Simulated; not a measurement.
Level of theory: DFT PBE, scalar-relativistic, plane waves, PAW.

Structure of SrAl$_{2}$H$_{2}$:

```xyz
5
Lattice="4.5356 0.0000 0.0000 -2.2678 3.9280 0.0000 0.0000 0.0000 4.7102" Properties=species:S:1:pos:R:3 pbc="T T T"
Sr    0.0000    0.0000    0.0000
Al    0.0000    2.6186    2.1747
Al    2.2678    1.3093    2.5355
H     0.0000    2.6186    0.4559
H     2.2678    1.3093    4.2543
```

Settings: cutoff 420 eV, Γ-centred mesh 12×12×8 on the computed 5-atom cell, Gaussian smearing of 0.10 eV; no spin polarisation.

Levels along Γ–M–K–Γ–A–L–H–A | L–M | H–K, in eV from the Fermi level, sorted by energy at each point. Points in fractions of the primitive reciprocal vectors: Γ (0.000 0.000 0.000), M (0.500 0.000 0.000), K (0.333 0.333 0.000), A (0.000 0.000 0.500), L (0.500 0.000 0.500), H (0.333 0.333 0.500).
```csv
point,"k (1/Å, with 2π)",band 6,band 7,band 8,band 9,band 10,band 11,band 12
Γ,0.000,-4.21,-3.30,-0.53,-0.53,0.37,2.71,2.71
-,0.114,-4.30,-3.27,-0.74,-0.56,0.62,2.42,2.74
-,0.229,-4.53,-3.16,-1.10,-0.63,0.88,2.15,2.84
-,0.343,-4.86,-3.00,-1.45,-0.73,0.69,2.35,2.96
-,0.457,-5.24,-2.84,-1.76,-0.84,0.36,2.36,2.68
-,0.571,-5.66,-2.76,-1.93,-0.93,0.10,2.18,2.53
-,0.685,-6.07,-2.80,-1.93,-0.99,-0.10,2.09,2.44
M,0.800,-6.33,-2.84,-1.90,-1.01,-0.17,2.07,2.40
-,0.866,-6.33,-2.84,-1.90,-1.14,-0.06,2.15,2.23
-,0.932,-6.32,-2.86,-1.91,-1.39,0.14,1.97,2.35
-,0.998,-6.30,-2.89,-1.93,-1.63,0.36,1.72,2.63
-,1.064,-6.30,-2.96,-1.95,-1.82,0.56,1.49,2.87
-,1.130,-6.31,-3.04,-1.97,-1.93,0.74,1.30,2.94
-,1.196,-6.37,-3.12,-1.99,-1.98,0.89,1.14,2.90
K,1.262,-6.47,-3.15,-1.99,-1.99,1.01,1.01,2.88
-,1.393,-6.18,-3.03,-1.98,-1.96,0.87,1.19,2.91
-,1.525,-5.84,-2.80,-1.94,-1.86,0.86,1.43,2.64
-,1.657,-5.44,-2.76,-1.70,-1.65,0.96,1.84,2.20
-,1.789,-5.01,-2.92,-1.47,-1.17,1.08,1.87,2.46
-,1.921,-4.62,-3.11,-1.17,-0.77,1.05,1.92,3.03
-,2.053,-4.32,-3.25,-0.79,-0.58,0.69,2.34,2.76
Γ,2.185,-4.21,-3.30,-0.53,-0.53,0.37,2.71,2.71
-,2.280,-4.38,-3.21,-0.51,-0.51,0.45,2.53,2.53
-,2.376,-4.74,-3.02,-0.42,-0.42,0.67,2.19,2.19
-,2.471,-5.19,-2.85,-0.29,-0.29,0.98,1.86,1.86
-,2.566,-5.67,-2.69,-0.11,-0.11,1.29,1.58,1.58
-,2.662,-6.14,-2.57,0.09,0.09,1.37,1.37,1.50
-,2.757,-6.57,-2.48,0.29,0.29,1.22,1.22,1.55
A,2.852,-6.82,-2.46,0.39,0.39,1.15,1.15,1.55
-,2.966,-6.77,-2.56,-0.22,0.11,1.29,1.45,1.96
-,3.081,-6.63,-2.83,-1.09,-0.30,1.35,1.86,2.40
-,3.195,-6.42,-3.15,-1.93,-0.67,1.36,2.20,2.99
-,3.309,-6.17,-3.46,-2.66,-0.97,1.36,2.58,3.24
-,3.423,-5.92,-3.74,-3.24,-1.18,1.36,3.04,3.08
-,3.538,-5.71,-3.98,-3.59,-1.31,1.37,2.83,3.52
L,3.652,-5.63,-4.10,-3.70,-1.35,1.38,2.71,3.82
-,3.718,-5.64,-4.09,-3.70,-1.41,1.48,2.61,3.90
-,3.784,-5.66,-4.07,-3.71,-1.56,1.77,2.37,4.08
-,3.850,-5.69,-4.03,-3.73,-1.75,2.09,2.18,4.26
-,3.916,-5.74,-3.99,-3.75,-1.92,1.84,2.67,4.41
-,3.982,-5.81,-3.94,-3.79,-2.06,1.65,3.19,4.53
-,4.048,-5.89,-3.90,-3.83,-2.14,1.52,3.71,4.45
H,4.114,-5.99,-3.87,-3.87,-2.17,1.48,4.13,4.13
-,4.246,-5.82,-3.90,-3.77,-2.07,1.64,3.48,4.31
-,4.378,-5.83,-3.81,-3.50,-1.83,1.99,2.96,3.85
-,4.509,-6.03,-3.61,-2.96,-1.47,2.04,2.73,3.30
-,4.641,-6.31,-3.29,-2.22,-1.02,1.76,2.47,2.77
-,4.773,-6.58,-2.93,-1.33,-0.50,1.49,2.15,2.22
-,4.905,-6.76,-2.60,-0.34,0.04,1.31,1.56,1.92
A,5.037,-6.82,-2.46,0.39,0.39,1.15,1.15,1.55
L,5.037,-5.63,-4.10,-3.70,-1.35,1.38,2.71,3.82
-,5.133,-5.68,-4.06,-3.59,-1.34,1.23,2.87,3.73
-,5.228,-5.80,-3.90,-3.35,-1.29,0.96,3.02,3.53
-,5.323,-5.95,-3.65,-3.05,-1.23,0.72,2.64,3.30
-,5.418,-6.11,-3.34,-2.73,-1.15,0.56,2.05,3.09
-,5.514,-6.23,-3.06,-2.40,-1.08,0.35,1.70,2.93
-,5.609,-6.31,-2.89,-2.06,-1.03,0.02,1.79,2.83
M,5.704,-6.33,-2.84,-1.90,-1.01,-0.17,2.07,2.40
H,5.704,-5.99,-3.87,-3.87,-2.17,1.48,4.13,4.13
-,5.799,-6.03,-3.79,-3.79,-2.23,1.60,4.14,4.14
-,5.895,-6.11,-3.57,-3.57,-2.40,1.91,3.85,3.85
-,5.990,-6.22,-3.25,-3.25,-2.62,2.35,3.10,3.10
-,6.085,-6.32,-2.86,-2.86,-2.83,2.36,2.36,2.77
-,6.181,-6.40,-3.00,-2.46,-2.46,1.70,1.70,2.92
-,6.276,-6.45,-3.11,-2.13,-2.13,1.21,1.21,2.90
K,6.371,-6.47,-3.15,-1.99,-1.99,1.01,1.01,2.88
```

Run time: a run of the PBE single point behind this (5 atoms in its input) took 5.2 min on one thread of Intel Xeon at 2.5 GHz (Skylake/Cascade Lake), with a peak memory of 0.65 GiB. Command: `dft run input.yaml --threads 1 --pin off --max-ram 2560MiB --backend cpu --events-out ev --progress --plain --runs-dir out`. The host was shared, and the program was a development build.
